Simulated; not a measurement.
**GaAs: superlattices**

Aim: for GaAs, find the formation energy and gap of short-period superlattices.

Computed with an electronic-structure code (DFT PBE, scalar-relativistic, plane waves, PAW, unless a step's input says otherwise).

**1. The structure to begin with**

The structure is cubic, space group F-43m (No. 216). Conventional cell: a = 5.745 Å, b = 5.745 Å, c = 5.745 Å, α = 90.00°, β = 90.00°, γ = 90.00°. Ga (site symmetry -43m) is surrounded by 4 As at 2.49 Å. As (site symmetry -43m) is surrounded by 4 Ga at 2.49 Å.

Coordinates:

```xyz
2
Lattice="0.0000 2.8727 2.8727 2.8727 0.0000 2.8727 2.8727 2.8727 0.0000" Properties=species:S:1:pos:R:3 pbc="T T T"
Ga    0.0000    0.0000    0.0000
As    1.4363    1.4363    1.4363
```

This cell was relaxed beforehand with the same method: volume 23.71 Å³/atom, gap on the mesh 0.16 eV.

**2. Next: the 1/2 superlattice along [001]**

m/n counts planes of the exchanged element. Cell and atoms relax; the formation energy counts from both relaxed end members (-4319.9303 eV an atom, and -2269.7787 eV an atom for GaP).

The cell holds 3 Ga, 1 As, 2 P: a = 3.950 Å, b = 3.950 Å, c = 8.832 Å, α = 102.92°, β = 102.92°, γ = 90.00°.

**3. Relaxing it**

input.yaml reads:

```yaml
crystal:
  lattice:
    - [0.0, -3.9496625032, 0.0]
    - [3.9496625032, 0.0, 0.0]
    - [-1.9748312516, 1.9748312516, 8.3784994183]
  atoms:
    - { symbol: Ga, position: [0.0, 0.0, 0.0] }
    - { symbol: Ga, position: [0.6666666667, 0.6666666667, 0.3333333333] }
    - { symbol: As, position: [0.5833333333, 0.0833333333, 0.1666666667] }
    - { symbol: P, position: [0.25, 0.75, 0.5] }
    - { symbol: Ga, position: [0.3333333333, 0.3333333333, 0.6666666667] }
    - { symbol: P, position: [0.9166666667, 0.4166666667, 0.8333333333] }
basis:
  ecutwfc: 420
kpoints:
  mp_grid: { grid: [8, 8, 8] }
hamiltonian:
  xc: pbe
scf:
  occupations: { method: gaussian, width: 0.1 }
output:
  forces: true
  stress: true
  eigenvalues: true
  populations: true
relax:
  adjacent_minimum: "off"
  f_tol: 0.01
  max_steps: 45
  cell: { stress_tol: 0.05 }
```

Launch:

```sh
dft run input.yaml --threads 2 --pin off --max-ram 5120MiB --backend cpu --events-out ev --progress --plain --runs-dir out
```

Output, shortened:

```text
Warning: RAYON_NUM_THREADS=2 ignored (pool sized by the plan → 2); use --threads N
[...]
Pseudopotentials: kind: paw
Pseudopotential: Ga, paw, valence charge 13, recommended cutoff 420 eV (normal), Ga.paw
Pseudopotential: As, paw, valence charge 15, recommended cutoff 420 eV (normal), As.paw
Pseudopotential: P, paw, valence charge 5, recommended cutoff 420 eV (normal), P.paw
Functional definition: PBE
[...]
Crystal: 6 atoms, lattice volume = 130.703 Å³
Basis set: ecut = 420 eV, 2561 PW (Γ), exchange–correlation on 54×54×120 points (8 copies of the dense FFT grid, shifted against one another)
Bands: 39, of which v1, the nominal top of the filled ones, is band 32 counted from 1 (31 counted from 0)
Symmetry: 8 space group operations
Space group: I-4m2 (ITA 119), of the structure as read, at distance tolerance 5.1e-5 Å
k-points: 59 of 512 (time reversal used)
[...]
SCF iter   1: F=—  HF=-17718.882390 eV  |F-HF|=—  |Δ(HF+E_count)|=         —  Δρ=1.65e-3  dr2=5.89e-3  ethr=1.77e-3  ⟨swp⟩=6.4  Hψ=9577  notcnv=0
[...]
relax step   1: F+E_penalty+E_count = -17718.87754221 eV  Δ(F+E_penalty+E_count) = +0.000e0 eV  max|allowed force component| = 7.496e-1 eV/Å  Δτ_max = 0.0000 Å  P = +0.082 GPa  Ω = 130.703 Å³  (7 SCF iters, dr2 threshold 1.00e-7 eV, accepted)
[...]
relax step   2: F+E_penalty+E_count = -17718.92986099 eV  Δ(F+E_penalty+E_count) = -5.232e-2 eV  max|allowed force component| = 5.322e-2 eV/Å  Δτ_max = 0.0762 Å  P = -0.122 GPa  Ω = 130.822 Å³  energy of the carried Pulay correction = -2.630e-5 eV  (7 SCF iters, dr2 threshold 6.00e-7 eV, accepted)
[...]
relax step   3: F+E_penalty+E_count = -17718.93073771 eV  Δ(F+E_penalty+E_count) = -8.767e-4 eV  max|allowed force component| = 8.215e-3 eV/Å  Δτ_max = 0.0067 Å  P = -0.042 GPa  Ω = 130.676 Å³  energy of the carried Pulay correction = +5.951e-6 eV  (5 SCF iters, dr2 threshold 1.77e-7 eV, accepted)
[...]
SCF iter   1: F=—  HF=-17718.930742 eV  |F-HF|=—  |Δ(HF+E_count)|=         —  Δρ=6.43e-6  dr2=4.75e-8  ethr=5.93e-7  ⟨swp⟩=3.1  Hψ=14902  notcnv=0
```

**4. The log goes on: superlattice of 1 and 2 planes along [0 0 1]**

The log, continued, shortened:

```text
[...]
SCF iter   2: F=—  HF=-17718.930726 eV  |F-HF|=—  |Δ(HF+E_count)|=   1.56e-5  Δρ=3.79e-6  dr2=2.22e-8  ethr=7.43e-11  ⟨swp⟩=3.2  Hψ=5720  notcnv=0
[...]
SCF iter   6: F=-17718.930726 eV  HF=-17718.930726 eV  |F-HF|=2.91e-11  |Δ(HF+E_count)|=  5.82e-11  Δρ=1.06e-7  dr2=1.33e-11  ethr=1.00e-12  ⟨swp⟩=7.0  Hψ=10018  notcnv=0
[...]
relax step   4: F+E_penalty+E_count = -17718.93072626 eV  Δ(F+E_penalty+E_count) = +1.145e-5 eV  max|allowed force component| = 8.242e-3 eV/Å  Δτ_max = 0.0000 Å  P = -0.042 GPa  Ω = 130.676 Å³  stress off target by 4.45e-2 GPa  SCF on the basis re-selected at this cell (its energy is not [...]
SCF converged after 6 iterations
Free energy (F): -17718.930726 eV
[...]
E sigma→0 (E₀):  -17718.930726 eV
Fermi energy:    7.582901 eV
[...]
--- Forces (eV/Å), atoms counted from 1 ---
  atom   1  Ga    -0.00000000    -0.00000000    -0.00174687
[...]
  cell:  # Å, volume = 130.6764 Å³
    - [0.0, -3.949278315817072, 0.0]
    - [3.949278315817072, 0.0, 3.5973523275487564e-33]
    - [-1.974639157908536, 1.974639157908536, 8.378414194200928]
  atoms:
    - { symbol: Ga, position: [-0.0041444096612443275, -0.00414440966124433, -0.008288819322488674] }
    - { symbol: Ga, position: [0.6708110763279109, 0.6708110763279109, 0.34162215265582196] }
    - { symbol: As, position: [0.5833333333333333, 0.08333333333333334, 0.16666666666666663] }
    - { symbol: P, position: [0.25207190307859595, 0.752071903078596, 0.5041438061571919] }
    - { symbol: Ga, position: [0.33333333333333326, 0.33333333333333326, 0.6666666666666666] }
    - { symbol: P, position: [0.9145947635880707, 0.4145947635880708, 0.8291895271761415] }
--- Löwdin populations: 6 sites ---
  site symbol       q [e]
     0     Ga     12.9424
     1     Ga     12.9424
     2     As     15.0193
     3      P      5.0070
     4     Ga     12.9424
     5      P      5.0070
  spilling = 0.002180 (of n_electrons = 64.000000)
```

It took 30 s on 2 threads of Intel Xeon 6975P-C (Granite Rapids), shared host; peak memory 0.61 GiB.

The steps of the relaxation:

```
step  energy from step 1 (eV/cell)  largest force component (eV/Å)  pressure (GPa)  volume (Å³)
   1                        0.0000                          0.7496            0.08       130.70
   2                       -0.0523                          0.0532           -0.12       130.82
   3                       -0.0532                          0.0082           -0.04       130.68
   4                       -0.0532                          0.0082           -0.04       130.68
```

Step 1 is the start. Step 4 repeats the geometry before on a plane-wave basis chosen anew for that cell, so the energy can jump there without any move; the table keeps such jumps.

| input's cell | before | after | change |
| --- | --- | --- | --- |
| a (Å) | 3.950 | 3.949 | -0.0 % |
| b (Å) | 3.950 | 3.949 | -0.0 % |
| c (Å) | 8.832 | 8.832 | -0.0 % |
| volume (Å³/atom) | 21.78 | 21.78 | -0.0 % |

The largest move, 0.07 Å, apart from the change of the cell, is shared by several atoms, Ga2 among them.

By site:

```
atom  Löwdin electrons
 Ga1             12.94
 Ga2             12.94
 As3             15.02
  P4              5.01
 Ga5             12.94
  P6              5.01
```

**5. Changed: xc_grid 4, occupations.method tetrahedron_uncorrected, scf.algorithm density_mixing, width left out**

input.yaml reads:

```yaml
crystal:
  lattice:
    - [0.0, -3.9492783158, 0.0]
    - [3.9492783158, 0.0, 0.0]
    - [-1.9746391579, 1.9746391579, 8.3784141942]
  atoms:
    - { symbol: Ga, position: [-0.0041444097, -0.0041444097, -0.0082888193] }
    - { symbol: Ga, position: [0.6708110763, 0.6708110763, 0.3416221527] }
    - { symbol: As, position: [0.5833333333, 0.0833333333, 0.1666666667] }
    - { symbol: P, position: [0.2520719031, 0.7520719031, 0.5041438062] }
    - { symbol: Ga, position: [0.3333333333, 0.3333333333, 0.6666666667] }
    - { symbol: P, position: [0.9145947636, 0.4145947636, 0.8291895272] }
basis:
  ecutwfc: 420
  xc_grid: 4
kpoints:
  mp_grid: { grid: [8, 8, 8] }
hamiltonian:
  xc: pbe
scf:
  occupations: { method: tetrahedron_uncorrected }
  algorithm: density_mixing
output:
  forces: true
  eigenvalues: true
  stress: true
```

Launch:

```sh
dft run input.yaml --threads 2 --pin off --max-ram 5120MiB --backend cpu --events-out ev --progress --plain --runs-dir out
```

Output, shortened:

```text
Warning: RAYON_NUM_THREADS=2 ignored (pool sized by the plan → 2); use --threads N
[...]
[... 5 set-up lines as earlier in the session ...]
[...]
Crystal: 6 atoms, lattice volume = 130.676 Å³
Basis set: ecut = 420 eV, 2545 PW (Γ), exchange–correlation on 108×108×240 points (64 copies of the dense FFT grid, shifted against one another)
Bands: 39, of which v1, the nominal top of the filled ones, is band 32 counted from 1 (31 counted from 0)
[... 2 set-up lines as earlier in the session ...]
k-points: 59 of 512 (time reversal used)
[...]
SCF iter   1: F=—  HF=-17718.935713 eV  |F-HF|=—  |Δ(HF+E_count)|=         —  Δρ=1.62e-3  dr2=5.71e-3  ethr=1.77e-3  ⟨swp⟩=7.1  Hψ=9729  notcnv=0
[...]
SCF iter   7: F=-17718.930727 eV  HF=-17718.930727 eV  |F-HF|=1.60e-8  |Δ(HF+E_count)|=   1.99e-7  Δρ=4.98e-6  dr2=3.27e-8  ethr=1.56e-10  ⟨swp⟩=7.6  Hψ=10450  notcnv=0
[...]
SCF converged after 7 iterations
Free energy (F): -17718.930727 eV
[...]
E sigma→0 (E₀):  -17718.930727 eV
Fermi energy:    7.059260 eV
[...]
--- Forces (eV/Å), atoms counted from 1 ---
  atom   1  Ga     0.00000000     0.00000000    -0.00174617
  atom   2  Ga     0.00000000     0.00000000     0.00174617
  atom   3  As    -0.00000000     0.00000000     0.00000000
  atom   4  P     -0.00000000     0.00000000    -0.00826928
  atom   5  Ga     0.00000000    -0.00000000     0.00000000
  atom   6  P     -0.00000000     0.00000000     0.00826928
[...]
--- Stress (GPa, compression-positive) ---
       -0.044654       0.000000       0.000000
        0.000000      -0.044654       0.000000
        0.000000       0.000000      -0.036840
  P = ⅓ Tr σ = -0.0420 GPa (-0.420 kbar)
--- Band table (eV; the first three rows and the last of 59) ---
[...]
```

It took 7.3 s on 2 threads of Intel Xeon 6975P-C (Granite Rapids), shared host; peak memory 0.64 GiB.

```
    run     ending       energy change  pressure (GPa)  gap (eV)  force (eV/Å)  cycles   time
 step 3  converged                   0             0.0      1.04          0.01       -   30 s
variant  converged  0.0 meV/atom (σ→0)             0.0      1.04          0.01       7  7.3 s
```

Changing the numerical grids, smearing and solver hardly moves the energy: 0.0 meV/atom.

Read-outs of the relaxation:

```
formation energy (meV/atom) : 7.4
volume (Å³/atom)            : 21.78
gap on the mesh (eV)        : 1.04
```

**6. Outcome**

```
                                                                                                                             quantity                                                                         value
                                                                               1/1 superlattice along [001] (run before this session)  formation energy 9.1 meV/atom; volume 22.24 Å³/atom; gap on the mesh 0.80 eV
                                                                               1/5 superlattice along [110] (run before this session)  formation energy 3.2 meV/atom; volume 21.31 Å³/atom; gap on the mesh 1.25 eV
                                                                               2/4 superlattice along [001] (run before this session)  formation energy 7.0 meV/atom; volume 21.77 Å³/atom; gap on the mesh 1.01 eV
                                                                                                         1/2 superlattice along [001]  formation energy 7.4 meV/atom; volume 21.78 Å³/atom; gap on the mesh 1.04 eV
step 5, run with xc_grid 4, occupations.method tetrahedron_uncorrected, scf.algorithm density_mixing, width left out (against step 3)                                                                  0.0 meV/atom
```

What this shows: By formation energy the 1/5 superlattice along [110] comes lowest, at 3.2 meV/atom, and the 1/1 superlattice along [001] highest, at 9.1 meV/atom. A positive formation energy means that the end members would rather stay apart at zero temperature; strain from the mismatch is part of it. Each relaxation kept the symmetry of its start.

The gaps are Kohn-Sham values of a semilocal functional, not quasiparticle or optical gaps. Such gaps usually fall short of the measured ones.
